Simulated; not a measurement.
# NiTe2: one cell, many SCF starts, part 2 of 2

Wanted: the lowest electronic state of NiTe2 in this cell. One SCF may end in a higher state, so several starts are tried. The cell (6 atoms) is NiTe2 in its deposited structure (space group P-3m1, primitive cell doubled). Source: COD entry 9000030, which need not be the ambient phase.

DFT PBEsol, PAW, plane waves, scalar-relativistic. Earlier steps stand in the parts before.

## 7. Moments ++ scaled by 1.4, plain SCF

Input file input.yaml:

```yaml
crystal:
  lattice:
    - [7.67000223, 0.0, 0.0]
    - [-1.91750056, 3.32120839, 0.0]
    - [0.0, 0.0, 5.255]
  atoms:
    - { symbol: Ni, position: [0.0, 0.0, 0.0], spin: 2.8 }
    - { symbol: Ni, position: [0.5, 0.0, 0.0], spin: 2.8 }
    - { symbol: Te, position: [0.16666667, 0.66666667, 0.25] }
    - { symbol: Te, position: [0.66666667, 0.66666667, 0.25] }
    - { symbol: Te, position: [0.33333333, 0.33333333, 0.75] }
    - { symbol: Te, position: [0.83333333, 0.33333333, 0.75] }
magnetization:
  spin_polarized: true
hamiltonian:
  xc: pbesol
  pseudopotentials: { kind: paw }
basis:
  ecutwfc: 420
kpoints:
  mp_grid: { grid: [4, 7, 5] }
scf:
  occupations: { method: fermi_dirac, width: 0.03 }
  lower_state_search: "off"
output:
  forces: true
  stress: true
```

Log, cut to the lines that bear on the results:

```text
[... 10 lines as in an earlier run ...]
Bands: 64, of which v1, the nominal top of the filled ones, is band 50 counted from 1 (49 counted from 0)
[... 10 lines as in an earlier run ...]
Starting moments: Σ|m| = 5.6 μB on 2 of 6 sites
[... 2 lines as in an earlier run ...]
SCF iter   1: F=—  HF=-39218.398631 eV  |F-HF|=—  |Δ(HF+E_count)|=         —  Δρ=1.93e-1 (↑6.81e-2 ↓1.93e-1)  dr2=2.53e1  dr2_m=2.05e1  M=0.724 μB ∫|m|=0.986 μB  β_m=0.30  ethr=3.10e-3  ⟨swp⟩=7.1  Hψ=35490  notcnv=0  defer=88
[...]
[... 1 line as in an earlier run ...]
[...]
spin-set hold released at iteration 10 (site moments contracting): the magnetisation degrees of freedom join the quasi-Newton model from the next iteration; the mixer history was flushed
[...]
SCF iter  20: F=-39217.549153 eV  HF=-39217.549153 eV  |F-HF|=1.76e-9  |Δ(HF+E_count)|=  1.31e-10  Δρ=7.68e-7 (↑7.68e-7 ↓4.89e-7)  dr2=2.15e-9  dr2_m=2.88e-11  M=-0.000 μB ∫|m|=0.000 μB  ethr=8.44e-12  ⟨swp⟩=1.5  Hψ=18029  notcnv=0
WARN: the starting moments were not kept: the SCF closed with an absolute magnetisation of 9.2e-6 μB, where they sum to 5.6 μB in size (2 sites). That is at most 0.1 of that sum. Measured as dr2_m measures the in/out step, that magnetisation stands 7.0e-11 eV from none, at or under the [...]
SCF converged after 20 iterations
Magnetization: -0.0000 μB (50.0000 up, 50.0000 down)
Absolute magnetization: 0.0000 μB (∫|ρ↑−ρ↓|, with the PAW one-centre terms)
Spin contamination: 0.0000 ħ² per cell (⟨S²⟩ above its minimum at these occupations)
Per-site moments (μB) at R_I (Å): [(-3.436344224395356e-6, 1.0620052751825968), (-3.4363442246537133e-6, 1.0620052751825968), (7.710155714438036e-8, 1.0620052751825968), (7.710155713444866e-8, 1.0620052751825968), (7.710155733962023e-8, 1.0620052751825968), (7.710155730421067e-8, [...]
Free energy (F): -39217.549153 eV
[...]
E sigma→0 (E₀):  -39217.543538 eV
Entropy (-TS):   -0.011230 eV (-1.872 meV/atom)
Fermi energy:    12.498037 eV
[... 29 lines left out: energy terms, forces, stress ...]
```

Wall time 84 s (2 threads of an x86-64 CPU, shared host); peak memory 1.1 GiB.

Nothing new: the 20 iterations lead to the state found in step 2 (non-magnetic).

## 8. A moment on one site alone, plain SCF

Edit input.yaml of step 7 so:

```diff
@@ -6,4 +6,4 @@
   atoms:
-    - { symbol: Ni, position: [0.0, 0.0, 0.0], spin: 2.8 }
-    - { symbol: Ni, position: [0.5, 0.0, 0.0], spin: 2.8 }
+    - { symbol: Ni, position: [0.0, 0.0, 0.0], spin: 2.0 }
+    - { symbol: Ni, position: [0.5, 0.0, 0.0] }
     - { symbol: Te, position: [0.16666667, 0.66666667, 0.25] }
```

Log, cut to the lines that bear on the results:

```text
[... 10 lines as in an earlier run ...]
Bands: 62, of which v1, the nominal top of the filled ones, is band 50 counted from 1 (49 counted from 0)
[... 10 lines as in an earlier run ...]
Starting moments: Σ|m| = 2 μB on 1 of 6 sites
[... 2 lines as in an earlier run ...]
SCF iter   1: F=—  HF=-39220.702556 eV  |F-HF|=—  |Δ(HF+E_count)|=         —  Δρ=1.26e-1 (↑5.53e-2 ↓1.26e-1)  dr2=2.86e1  dr2_m=5.68e0  M=0.212 μB ∫|m|=0.371 μB  β_m=0.30  ethr=3.10e-3  ⟨swp⟩=7.0  Hψ=34127  notcnv=0  defer=19
[...]
[... 1 line as in an earlier run ...]
[...]
spin-set hold released at iteration 8 (the charge has settled, or the pull on large starting moments outlasts its swing): the magnetisation degrees of freedom join the quasi-Newton model from the next iteration; the mixer history was flushed
[...]
SCF iter  21: F=-39217.549153 eV  HF=-39217.549153 eV  |F-HF|=2.43e-9  |Δ(HF+E_count)|=   5.33e-9  Δρ=8.69e-7 (↑8.69e-7 ↓5.97e-7)  dr2=2.54e-9  dr2_m=2.64e-11  M=-0.000 μB ∫|m|=0.000 μB  ethr=6.32e-11  ⟨swp⟩=2.0  Hψ=21896  notcnv=0
WARN: the starting moments were not kept: the SCF closed with an absolute magnetisation of 6.9e-6 μB, where they sum to 2 μB in size (1 site). That is at most 0.1 of that sum. Measured as dr2_m measures the in/out step, that magnetisation stands 3.9e-11 eV from none, at or under the [...]
SCF converged after 21 iterations
Magnetization: -0.0000 μB (50.0000 up, 50.0000 down)
Absolute magnetization: 0.0000 μB (∫|ρ↑−ρ↓|, with the PAW one-centre terms)
Spin contamination: 0.0000 ħ² per cell (⟨S²⟩ above its minimum at these occupations)
Per-site moments (μB) at R_I (Å): [(-3.012585726041481e-6, 1.0620052751825968), (-1.5268794520375119e-6, 1.0620052751825968), (2.2437853073354858e-8, 1.0620052751825968), (6.870047525249838e-8, 1.0620052751825968), (6.870047564539035e-8, 1.0620052751825968), (2.243785329307301e-8, [...]
Free energy (F): -39217.549153 eV
[...]
E sigma→0 (E₀):  -39217.543538 eV
Entropy (-TS):   -0.011230 eV (-1.872 meV/atom)
Fermi energy:    12.498038 eV
[... 29 lines left out: energy terms, forces, stress ...]
```

Wall time 70 s (2 threads of an x86-64 CPU, shared host); peak memory 1 GiB.

This is the state of step 2 again (non-magnetic), after 21 iterations.

## 9. Parallel moments, Broyden mixing, no switch to direct minimisation

Edit input.yaml of step 8 so:

```diff
@@ -7,3 +7,3 @@
     - { symbol: Ni, position: [0.0, 0.0, 0.0], spin: 2.0 }
-    - { symbol: Ni, position: [0.5, 0.0, 0.0] }
+    - { symbol: Ni, position: [0.5, 0.0, 0.0], spin: 2.0 }
     - { symbol: Te, position: [0.16666667, 0.66666667, 0.25] }
@@ -24,2 +24,4 @@
   lower_state_search: "off"
+  algorithm: density_mixing
+  mixing: { algorithm: broyden, beta: 0.3 }
 output:
```

Log, cut to the lines that bear on the results:

```text
[... 21 lines as in an earlier run ...]
Starting moments: Σ|m| = 4 μB on 2 of 6 sites
[... 2 lines as in an earlier run ...]
SCF iter   1: F=—  HF=-39219.873223 eV  |F-HF|=—  |Δ(HF+E_count)|=         —  Δρ=1.63e-1 (↑3.36e-2 ↓1.63e-1)  dr2=2.74e1  dr2_m=1.14e1  M=0.458 μB ∫|m|=0.699 μB  β_m=0.30  ethr=3.10e-3  ⟨swp⟩=7.2  Hψ=35233  notcnv=0  defer=40
[...]
[... 1 line as in an earlier run ...]
[...]
[... 1 line as in an earlier run ...]
[...]
SCF iter  20: F=-39217.549153 eV  HF=-39217.549153 eV  |F-HF|=6.09e-9  |Δ(HF+E_count)|=   2.06e-9  Δρ=1.66e-6 (↑1.66e-6 ↓1.46e-6)  dr2=9.60e-9  dr2_m=3.63e-11  M=0.000 μB ∫|m|=0.000 μB  ethr=2.50e-12  ⟨swp⟩=1.3  Hψ=22923  notcnv=0
WARN: the starting moments were not kept: the SCF closed with an absolute magnetisation of 1.4e-5 μB, where they sum to 4 μB in size (2 sites). That is at most 0.1 of that sum. Measured as dr2_m measures the in/out step, that magnetisation stands 9.2e-11 eV from none, at or under the [...]
this state was not tested for a lower state beside it, because the mixer in use, unlike msr1, does not test its closes by its own steps (another_mixer; see scf.mixing.algorithm and scf.lower_state_search)
SCF converged after 20 iterations
Magnetization: 0.0000 μB (50.0000 up, 50.0000 down)
Absolute magnetization: 0.0000 μB (∫|ρ↑−ρ↓|, with the PAW one-centre terms)
Spin contamination: 0.0000 ħ² per cell (⟨S²⟩ above its minimum at these occupations)
Per-site moments (μB) at R_I (Å): [(3.3591792147035762e-6, 1.0620052751825968), (3.3591792146858296e-6, 1.0620052751825968), (5.568142208077734e-7, 1.0620052751825968), (5.568142208648487e-7, 1.0620052751825968), (5.568142207858057e-7, 1.0620052751825968), (5.568142208376839e-7, [...]
Free energy (F): -39217.549153 eV
[...]
E sigma→0 (E₀):  -39217.543538 eV
Entropy (-TS):   -0.011230 eV (-1.872 meV/atom)
Fermi energy:    12.498052 eV
[... 29 lines left out: energy terms, forces, stress ...]
```

Wall time 51 s (2 threads of an x86-64 CPU, shared host); peak memory 1 GiB.

This is the state of step 2 again (non-magnetic), after 20 iterations.

## 10. Parallel moments, spin not held back in the first iterations, no switch to direct minimisation

Edit input.yaml of step 9 so:

```diff
@@ -25,3 +25,3 @@
   algorithm: density_mixing
-  mixing: { algorithm: broyden, beta: 0.3 }
+  mixing: { spin_hold: "off" }
 output:
```

Log, cut to the lines that bear on the results:

```text
[... 21 lines as in an earlier run ...]
Starting moments: Σ|m| = 4 μB on 2 of 6 sites
[... 2 lines as in an earlier run ...]
SCF iter   1: F=—  HF=-39219.929222 eV  |F-HF|=—  |Δ(HF+E_count)|=         —  Δρ=1.60e-1 (↑3.09e-2 ↓1.60e-1)  dr2=2.75e1  dr2_m=1.06e1  M=0.475 μB ∫|m|=0.674 μB  β_m=0.30  ethr=3.10e-3  ⟨swp⟩=7.2  Hψ=35277  notcnv=0  defer=39
[...]
[... 1 line as in an earlier run ...]
[...]
SCF iter  13: F=-39217.549153 eV  HF=-39217.549153 eV  |F-HF|=4.99e-9  |Δ(HF+E_count)|=   3.99e-9  Δρ=1.38e-6 (↑1.38e-6 ↓1.14e-6)  dr2=7.32e-9  dr2_m=3.05e-11  M=-0.000 μB ∫|m|=0.000 μB  ethr=3.43e-11  ⟨swp⟩=2.0  Hψ=25293  notcnv=0
WARN: the starting moments were not kept: the SCF closed with an absolute magnetisation of 6.3e-6 μB, where they sum to 4 μB in size (2 sites). That is at most 0.1 of that sum. Measured as dr2_m measures the in/out step, that magnetisation stands 2.0e-11 eV from none, at or under the [...]
SCF converged after 13 iterations
Magnetization: -0.0000 μB (50.0000 up, 50.0000 down)
Absolute magnetization: 0.0000 μB (∫|ρ↑−ρ↓|, with the PAW one-centre terms)
Spin contamination: 0.0000 ħ² per cell (⟨S²⟩ above its minimum at these occupations)
Per-site moments (μB) at R_I (Å): [(-1.7016692962252974e-6, 1.0620052751825968), (-1.7016692960153537e-6, 1.0620052751825968), (2.3659063691496452e-7, 1.0620052751825968), (2.365906368586686e-7, 1.0620052751825968), (2.3659063692888458e-7, 1.0620052751825968), (2.3659063685980425e-7, [...]
Free energy (F): -39217.549153 eV
[...]
E sigma→0 (E₀):  -39217.543538 eV
Entropy (-TS):   -0.011230 eV (-1.872 meV/atom)
Fermi energy:    12.498033 eV
[... 29 lines left out: energy terms, forces, stress ...]
```

Wall time 43 s (2 threads of an x86-64 CPU, shared host); peak memory 1.1 GiB.

The run ends in the same state as step 2 (non-magnetic); it took 13 iterations.

## 11. Comparing the starts

```
step  iterations  state  moments of Ni1 Ni2 (μB)  total (μB)  gap (eV)  pressure (GPa)  above lowest (meV/atom)
   2          14      1                0.00 0.00        0.00      none            -1.5                      0.0
   3          14      1                0.00 0.00        0.00      none            -1.5                      0.0
   4           8      1                0.00 0.00        0.00      none            -1.5                      0.0
   5          18      1                0.00 0.00        0.00      none            -1.5                      0.0
   6          19      1                0.00 0.00        0.00      none            -1.5                      0.0
   7          20      1                0.00 0.00        0.00      none            -1.5                      0.0
   8          21      1                0.00 0.00        0.00      none            -1.5                      0.0
   9          20      1                0.00 0.00        0.00      none            -1.5                      0.0
  10          13      1                0.00 0.00        0.00      none            -1.5                      0.0
```

States are numbered from the lowest. Starts by step: 2 parallel moments, plain SCF; 3 opposed moments +-, plain SCF; 4 no spin polarisation; 5 spin on, no moments given (the program may seed its own), plain SCF; 6 parallel moments scaled by 0.2, plain SCF; 7 moments ++ scaled by 1.4, plain SCF; 8 a moment on one site alone, plain SCF; 9 parallel moments, Broyden mixing, no switch to direct minimisation; 10 parallel moments, spin not held back in the first iterations, no switch to direct minimisation.

The 9 runs of this session took 7.3 min in all, from 16 s to 84 s each.

Decimal logarithm of the largest residual (eV) by iteration, counted through all cycles of a run (7 of the 9 runs):

```
iteration  step 2  step 3  step 4  step 5  step 6  step 7  step 8
        1     1.4     1.4    -0.6     1.7     1.5     1.4     1.5
        2     0.8     0.8    -0.9     0.6     0.5     0.8     0.5
        3     0.7     0.8    -2.8     0.7     0.6     0.7     0.6
        4     0.5     0.5    -3.7     0.7     1.0     1.0     0.9
        5    -0.6    -0.4    -4.8     0.7    -0.9     0.2     0.5
        6    -2.2    -2.1    -5.9     0.3    -0.2     0.0     0.3
        8    -2.9    -3.6    -8.2     1.4    -1.0    -0.3     0.0
       10    -4.3    -4.8       -    -1.5    -2.2    -0.6     0.5
       12    -5.8    -6.1       -    -4.4    -2.2    -0.1    -0.8
       14    -7.5    -8.7       -    -3.8    -5.0    -2.8    -3.2
       16       -       -       -    -6.1    -5.9    -4.3    -3.9
       17       -       -       -    -6.6    -7.7    -6.7    -4.2
       19       -       -       -       -    -9.6    -8.1    -7.2
       21       -       -       -       -       -       -    -8.6
```

## 12. What came out

This closing draws on all 2 parts.

```
                      quantity                    value
               distinct states  1 from 9 converged runs
lowest state from plain starts             non-magnetic
                  total moment         0.00 μB per cell
             gap on the k-mesh                     none
                      pressure                 -1.5 GPa
                 largest force               0.109 eV/Å
```

Distinct end states: 1, from 9 converged runs. Spin polarisation gains nothing here: every starting moment dies out. These are lowest states among those tried, not proven ground states. The mesh has less symmetry than the lattice, which lowers the symmetry of the run.
